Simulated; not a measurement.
## ZnAg: equation of state with PBEsol

The system is ZnAg.

```
Ag Zn
1.0
     3.15600    0.00000    0.00000
     0.00000    3.15600    0.00000
     0.00000    0.00000    3.15600
Ag Zn
1 1
Direct
  0.00000 0.00000 0.00000
  0.50000 0.50000 0.50000
```

- Program: an electronic-structure code
- Task: equation of state
- Functional: PBEsol
- Potentials or basis: built-in PAW earlier set
- Cutoff: 660 eV
- Density cutoff: 2640 eV
- k mesh: 8 × 8 × 8
- Occupations: fermi-dirac, width 0.05 eV
- Spin: no spin polarisation

```
Equilibrium volume                      : 15.18 Å³/atom
Bulk modulus                            : 114 GPa
Pressure derivative of the bulk modulus : 5.4
```

Energy against volume, from the lowest point:
```tsv
volume (Å³/atom)	energy (meV/atom)
14.774	3.95
15.089	0.00
15.403	0.89
15.717	6.03
16.032	14.88
16.346	27.00
16.660	41.96
```

All runs of the series together: 15 s on 2 threads of Arm Neoverse V1 (shared host).
